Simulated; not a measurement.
# SnS: single points about a listed cell

Aim: see how energy, forces, stress and gap of SnS answer to moves of single atoms, distortions that keep the symmetry, other functionals. Nothing is relaxed unless a step says so.

Program: an electronic-structure code. Level of theory: DFT PBEsol, scalar-relativistic, plane waves, PAW. These are calculated values, not measurements.

1 further run of the same task is left out (set aside as unsound or not needed).

## Step 1: The system as given

Symmetry: Fm-3m, No. 225, cubic system. The conventional cell has a = 5.800 Å, b = 5.800 Å, c = 5.800 Å, α = 90.00°, β = 90.00°, γ = 90.00°. Around Sn (site symmetry m-3m) lie 6 S at 2.90 Å. S (site symmetry m-3m) has 6 Sn at 2.90 Å as nearest neighbours.

As a file:

```
CELL_PARAMETERS angstrom
0.00000 2.90000 2.90000
2.90000 0.00000 2.90000
2.90000 2.90000 0.00000
ATOMIC_POSITIONS crystal
Sn 0.50000 0.50000 0.50000
S 0.00000 0.00000 0.00000
```

The structure comes from the Crystallography Open Database.

## Step 2: A change within the space group

What differs from the listed cell: strain xx, yy, zz, yz, xz, xy = +0.1, +0.1, +0.1, +0.0, +0.0, +0.0 %.

The input, input.yaml:

```yaml
crystal:
  lattice:
    - [0.0, 2.902349, 2.902349]
    - [2.902349, 0.0, 2.902349]
    - [2.902349, 2.902349, 0.0]
  atoms:
    - { symbol: Sn, position: [0.5, 0.5, 0.5] }
    - { symbol: S, position: [0.0, 0.0, 0.0] }
basis:
  ecutwfc: 420
kpoints:
  mp_grid: { grid: [8, 8, 8] }
hamiltonian:
  xc: pbesol
scf:
  occupations: { method: gaussian, width: 0.02 }
output:
  forces: true
  stress: true
  eigenvalues: true
```

Started as:

```
dft run input.yaml --threads 1 --pin off --max-ram 1331MiB --backend cpu --events-out ev --progress --plain --runs-dir out
```

Log (excerpt; [...] marks lines left out):

```text
Warning: RAYON_NUM_THREADS=1 ignored (pool sized by the plan → 1); use --threads N
[...]
Pseudopotentials: kind: paw
Pseudopotential: Sn, paw, valence charge 14, recommended cutoff 420 eV (normal), Sn.paw
Pseudopotential: S, paw, valence charge 6, recommended cutoff 420 eV (normal), S.paw
Functional definition: PBEsol
[...]
Crystal: 2 atoms, lattice volume = 48.897 Å³
Basis set: ecut = 420 eV, 941 PW (Γ), exchange–correlation on 60×60×60 points (8 copies of the dense FFT grid, shifted against one another)
Bands: 14, of which v1, the nominal top of the filled ones, is band 10 counted from 1 (9 counted from 0)
Symmetry: 48 space group operations
Space group: Fm-3m (ITA 225), of the structure as read, at distance tolerance 3.7e-5 Å
k-points: 29 of 512
[...]
SCF iter   1: F=—  HF=-6835.564399 eV  |F-HF|=—  |Δ(HF+E_count)|=         —  Δρ=4.79e-3  dr2=1.98e-2  ethr=1.77e-3  ⟨swp⟩=6.1  Hψ=2423  notcnv=0
[...]
SCF iter   6: F=-6835.556776 eV  HF=-6835.556776 eV  |F-HF|=1.93e-8  |Δ(HF+E_count)|=   2.15e-7  Δρ=5.85e-6  dr2=1.67e-8  ethr=5.00e-10  ⟨swp⟩=5.9  Hψ=1918  notcnv=0
[...]
SCF converged after 6 iterations
Free energy (F): -6835.556776 eV
[...]
E sigma→0 (E₀):  -6835.556776 eV
Fermi energy:    8.754073 eV
[...]
--- Forces (eV/Å), atoms counted from 1 ---
  atom   1  Sn     0.00000000     0.00000000     0.00000000
  atom   2  S     -0.00000000     0.00000000     0.00000000
[...]
--- Stress (GPa, compression-positive) ---
       -1.942802      -0.000000      -0.000000
       -0.000000      -1.942802      -0.000000
        0.000000      -0.000000      -1.942802
  P = ⅓ Tr σ = -1.9428 GPa (-19.428 kbar)
--- Band table (eV; the first three rows and the last of 29) ---
  k-point 0: bands = ["-13.0495", "-13.0495", "-13.0495", "-13.0435", "-13.0435", "-5.4897", "3.6409", "5.9234", "5.9234", "5.9234", "13.2755", "13.2755", "13.2755", "14.3583"]
[...]
```

Wall time 1.7 s (1 thread of an Arm CPU, shared host); peak memory 0.3 GiB.

## Step 3: A single atom displaced

What differs from the listed cell: atom 2 (S) moved by 0.22 Å.

The input, input.yaml:

```yaml
crystal:
  lattice:
    - [0.0, 2.9, 2.9]
    - [2.9, 0.0, 2.9]
    - [2.9, 2.9, 0.0]
  atoms:
    - { symbol: Sn, position: [0.5, 0.5, 0.5] }
    - { symbol: S, position: [-0.0154327586, -0.0334637931, -0.0171810345] }
basis:
  ecutwfc: 420
kpoints:
  mp_grid: { grid: [8, 8, 8] }
hamiltonian:
  xc: pbesol
scf:
  occupations: { method: gaussian, width: 0.02 }
output:
  forces: true
  stress: true
  eigenvalues: true
```

Started as:

```
dft run input.yaml --threads 1 --pin off --max-ram 1331MiB --backend cpu --events-out ev --progress --plain --runs-dir out
```

Log (excerpt; [...] marks lines left out):

```text
Warning: RAYON_NUM_THREADS=1 ignored (pool sized by the plan → 1); use --threads N
[...]
[... 4 set-up lines as earlier in the session ...]
[...]
Crystal: 2 atoms, lattice volume = 48.778 Å³
Basis set: ecut = 420 eV, 941 PW (Γ), exchange–correlation on 60×60×60 points (8 copies of the dense FFT grid, shifted against one another)
Bands: 14, of which v1, the nominal top of the filled ones, is band 10 counted from 1 (9 counted from 0)
Symmetry: 1 space group operations
Space group: P1 (ITA 1), of the structure as read, at distance tolerance 3.7e-5 Å
k-points: 260 of 512 (time reversal used)
[...]
SCF iter   1: F=—  HF=-6835.561286 eV  |F-HF|=—  |Δ(HF+E_count)|=         —  Δρ=5.15e-3  dr2=2.31e-2  ethr=1.77e-3  ⟨swp⟩=6.1  Hψ=22361  notcnv=0
[...]
SCF iter   6: F=-6835.552776 eV  HF=-6835.552776 eV  |F-HF|=9.78e-9  |Δ(HF+E_count)|=   2.25e-7  Δρ=8.68e-6  dr2=2.68e-8  ethr=5.00e-10  ⟨swp⟩=6.7  Hψ=19019  notcnv=0
[...]
SCF converged after 6 iterations
Free energy (F): -6835.552776 eV
[...]
E sigma→0 (E₀):  -6835.552776 eV
Fermi energy:    8.802930 eV
[...]
--- Forces (eV/Å), atoms counted from 1 ---
  atom   1  Sn    -0.06994642    -0.03914173    -0.06659658
  atom   2  S      0.06993899     0.03913725     0.06658916
[...]
--- Stress (GPa, compression-positive) ---
       -0.855920       0.188332       0.283204
        0.188332      -1.186250       0.181734
        0.283204       0.181734      -0.895102
  P = ⅓ Tr σ = -0.9791 GPa (-9.791 kbar)
--- Band table (eV; the first three rows and the last of 260) ---
  k-point 0: bands = ["-12.9855", "-12.9850", "-12.9836", "-12.9810", "-12.9807", "-5.5385", "3.7216", "5.8461", "5.8993", "6.0145", "12.7713", "13.0406", "13.2264", "14.4872"]
[...]
```

It took 20 s on 1 thread of an Arm CPU, shared host; peak memory 0.47 GiB.

Sizes of the forces (eV/Å): Sn1 0.10, S2 0.10.

## Step 4: Another functional, on a distorted cell: PBE

What differs from the listed cell: strain xx, yy, zz, yz, xz, xy = -1.6, -1.6, -1.6, +0.0, +0.0, +0.0 %.

The input, input.yaml:

```yaml
crystal:
  lattice:
    - [0.0, 2.854354, 2.854354]
    - [2.854354, 0.0, 2.854354]
    - [2.854354, 2.854354, 0.0]
  atoms:
    - { symbol: Sn, position: [0.5, 0.5, 0.5] }
    - { symbol: S, position: [0.0, 0.0, 0.0] }
basis:
  ecutwfc: 420
kpoints:
  mp_grid: { grid: [8, 8, 8] }
hamiltonian:
  xc: pbe
scf:
  occupations: { method: gaussian, width: 0.02 }
output:
  forces: true
  stress: true
  eigenvalues: true
```

Started as:

```
dft run input.yaml --threads 1 --pin off --max-ram 1331MiB --backend cpu --events-out ev --progress --plain --runs-dir out
```

Log (excerpt; [...] marks lines left out):

```text
Warning: RAYON_NUM_THREADS=1 ignored (pool sized by the plan → 1); use --threads N
[...]
[... 3 set-up lines as earlier in the session ...]
Functional definition: PBE
[...]
Crystal: 2 atoms, lattice volume = 46.511 Å³
Basis set: ecut = 420 eV, 941 PW (Γ), exchange–correlation on 54×54×54 points (8 copies of the dense FFT grid, shifted against one another)
Bands: 14, of which v1, the nominal top of the filled ones, is band 10 counted from 1 (9 counted from 0)
[... 1 set-up line as earlier in the session ...]
Space group: Fm-3m (ITA 225), of the structure as read, at distance tolerance 3.6e-5 Å
k-points: 29 of 512
[...]
SCF iter   1: F=—  HF=-6927.059406 eV  |F-HF|=—  |Δ(HF+E_count)|=         —  Δρ=6.32e-4  dr2=1.75e-4  ethr=1.77e-3  ⟨swp⟩=6.1  Hψ=2455  notcnv=0
[...]
SCF iter   6: F=-6927.058163 eV  HF=-6927.058163 eV  |F-HF|=7.90e-10  |Δ(HF+E_count)|=   1.20e-9  Δρ=1.14e-6  dr2=7.19e-10  ethr=3.32e-11  ⟨swp⟩=2.0  Hψ=1334  notcnv=0
[...]
SCF converged after 6 iterations
Free energy (F): -6927.058163 eV
[...]
E sigma→0 (E₀):  -6927.058163 eV
Fermi energy:    9.673293 eV
[...]
--- Forces (eV/Å), atoms counted from 1 ---
  atom   1  Sn     0.00000000    -0.00000000    -0.00000000
  atom   2  S     -0.00000000     0.00000000     0.00000000
[...]
--- Stress (GPa, compression-positive) ---
        4.402656       0.000000      -0.000000
        0.000000       4.402656       0.000000
        0.000000       0.000000       4.402656
  P = ⅓ Tr σ = 4.4027 GPa (44.027 kbar)
--- Band table (eV; the first three rows and the last of 29) ---
  k-point 0: bands = ["-12.2872", "-12.2872", "-12.2872", "-12.2800", "-12.2800", "-5.0297", "4.7130", "6.5927", "6.5927", "6.5927", "14.4034", "14.4034", "14.4034", "15.2042"]
[...]
```

Wall time 1.5 s (1 thread of an Arm CPU, shared host); peak memory 0.29 GiB.

## Step 5: All points side by side

| step | case | energy (meV/atom) | pressure (GPa) | largest force (eV/Å) | gap on the mesh (eV) |
| --- | --- | --- | --- | --- | --- |
| 2 | a change within the space group | +0.0 | -1.9 | 0.00 | 0.66 |
| 3 | a single atom displaced | +2.0 | -1.0 | 0.10 | 0.62 |
| 4 | another functional, on a distorted cell: PBE | n/a | 4.4 | 0.00 | 0.69 |

Energies are counted from step 2, with the smearing taken to zero. Other atoms or functionals have another zero of energy (n/a). 

Among the distorted cells of the listed formula and level the largest force, 0.10 eV/Å, comes in step 3, shared by 2 atoms. Among the distorted cells of the listed formula and level the gap runs from 0.62 eV to 0.66 eV.

The gaps are Kohn-Sham values of a semilocal functional, not quasiparticle or optical gaps. Such gaps usually fall short of the measured ones.
